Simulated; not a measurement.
Mg2NCl (R-3m), clamped-ion strain scan

Theory: DFT PBE, scalar-relativistic, plane waves, PAW. Cutoff 420 eV, Γ-centred 9×9×9 k-points, Gaussian smearing of 0.05 eV. No spin polarisation. Energies are free energies at this smearing, counted from the undisturbed cell; pressure is positive in compression.

The undisturbed cell (as given, not relaxed at this level; it stands at -0.1 GPa, and it needn't be the usual structure):

```yaml
crystal:
  lattice:
    - [1.66067, 0.95879, 6.00298]
    - [-1.66067, 0.95879, 6.00298]
    - [0.00000, -1.91757, 6.00298]
  atoms:
    - { symbol: Mg, position: [0.22282, 0.22282, 0.22282] }
    - { symbol: Mg, position: [0.77719, 0.77719, 0.77719] }
    - { symbol: N, position: [0.50000, 0.50000, 0.50000] }
    - { symbol: Cl, position: [0.00000, 0.00000, 0.00000] }
```

The cell is strained by ε times the Voigt pattern (0, 0, 0, 0, 0, 1) (xx, yy, zz, yz, xz, xy; engineering shear) with fractional coordinates fixed.

```csv
ε,ΔE (meV/atom),"stress summed along the pattern (GPa, tension positive)",pressure (GPa),gap on the mesh (eV)
-0.1500,81.6,-12.13,1.8,1.66
-0.0750,?,-6.03,0.4,?
0.0000,0.0,0.00,-0.1,2.25
0.0375,5.0,3.01,0.0,2.14
0.1125,45.7,9.07,1.0,1.85
0.1312,62.2,10.59,1.3,1.76
```

By symmetry 0.1500 repeats -0.1500, -0.1125 repeats 0.1125, 0.0750 repeats -0.0750, -0.0375 repeats 0.0375 in energy; the slope of the energy along the path changes sign there.

Task: Give the withheld values.

Result: ΔE (meV/atom) at ε = -0.0750: 20.2; gap on the mesh (eV) at ε = -0.0750: 2.01.

Run times: 6 of the runs behind this (PBE single point; inputs of 4 atoms) needed 2.8 to 12 s of wall time each (median 11 s), on one thread (processor not recorded). The program was a development build.
